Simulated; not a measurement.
A relaxation computed with an electronic-structure code, from input to last step.

```yaml
crystal:
  lattice:
    - [2.988, 0.0, 0.0]
    - [0.0, 2.988, 0.0]
    - [0.0, 0.0, 3.35]
  atoms:
    - { symbol: Ti, position: [0.5, 0.5, 0.5] }
    - { symbol: Rh, position: [0.0, 0.0, 0.0] }
basis:
  ecutwfc: 420
kpoints:
  mp_grid: { grid: [14, 14, 12] }
hamiltonian:
  xc: pbesol
scf:
  occupations: { method: gaussian, width: 0.1 }
output:
  forces: true
  stress: true
  eigenvalues: true
relax:
  adjacent_minimum: "off"
  f_tol: 0.005
  max_steps: 80
  cell: { stress_tol: 0.05 }
```

```bash
dft run input.yaml --threads 1 --pin off --max-ram 2560MiB --backend cpu --events-out ev --progress --plain --runs-dir out
```

All numbers below come from DFT PBEsol, scalar-relativistic, plane waves, PAW.

Of 6 frames 6 are shown, positions in Å and forces in eV/Å; the SCF threshold varies from step to step. Steps run on the plane waves of an earlier cell, with a Pulay correction in the pressure. The basis is chosen afresh for the last frame, the zero of the energies, and at times for earlier ones too; energy and pressure step there, also at an unchanged geometry.

```xyz
2
Lattice="2.9880 0.0000 0.0000 0.0000 2.9880 0.0000 0.0000 0.0000 3.3500" Properties=species:S:1:pos:R:3:forces:R:3 pbc="T T T" step=1 free_energy_over_end_meV_per_atom=13.34 pressure_GPa=-6.78
Ti    1.4940    1.4940    1.6750    0.0000    0.0000    0.0000
Rh    0.0000    0.0000    0.0000    0.0000    0.0000    0.0000
2
Lattice="2.8989 0.0000 0.0000 0.0000 2.8989 0.0000 0.0000 0.0000 3.3275" Properties=species:S:1:pos:R:3:forces:R:3 pbc="T T T" step=2 free_energy_over_end_meV_per_atom=9.36 pressure_GPa=7.09
Ti    1.4495    1.4495    1.6638    0.0000    0.0000    0.0000
Rh    0.0000    0.0000    0.0000    0.0000    0.0000    0.0000
2
Lattice="2.9347 0.0000 0.0000 0.0000 2.9347 0.0000 0.0000 0.0000 3.3567" Properties=species:S:1:pos:R:3:forces:R:3 pbc="T T T" step=3 free_energy_over_end_meV_per_atom=0.01 pressure_GPa=-0.34
Ti    1.4673    1.4673    1.6783    0.0000    0.0000    0.0000
Rh    0.0000    0.0000    0.0000    0.0000    0.0000    0.0000
2
Lattice="2.9273 0.0000 0.0000 0.0000 2.9273 0.0000 0.0000 0.0000 3.3682" Properties=species:S:1:pos:R:3:forces:R:3 pbc="T T T" step=4 free_energy_over_end_meV_per_atom=-0.17 pressure_GPa=-0.01
Ti    1.4637    1.4637    1.6841    0.0000    0.0000    0.0000
Rh    0.0000    0.0000    0.0000    0.0000    0.0000    0.0000
2
Lattice="2.9263 0.0000 0.0000 0.0000 2.9263 0.0000 0.0000 0.0000 3.3702" Properties=species:S:1:pos:R:3:forces:R:3 pbc="T T T" step=5 free_energy_over_end_meV_per_atom=-0.18 pressure_GPa=0.00
Ti    1.4632    1.4632    1.6851    0.0000    0.0000    0.0000
Rh    0.0000    0.0000    0.0000    0.0000    0.0000    0.0000
2
Lattice="2.9263 0.0000 0.0000 0.0000 2.9263 0.0000 0.0000 0.0000 3.3702" Properties=species:S:1:pos:R:3:forces:R:3 pbc="T T T" step=6 free_energy_over_end_meV_per_atom=0.00 pressure_GPa=0.01
Ti    1.4632    1.4632    1.6851    0.0000    0.0000    0.0000
Rh    0.0000    0.0000    0.0000    0.0000    0.0000    0.0000
```

Time: 15 s on 1 thread of AMD EPYC 9R45 96-Core Processor (Zen 5) (shared host), peak memory 0.49 GiB.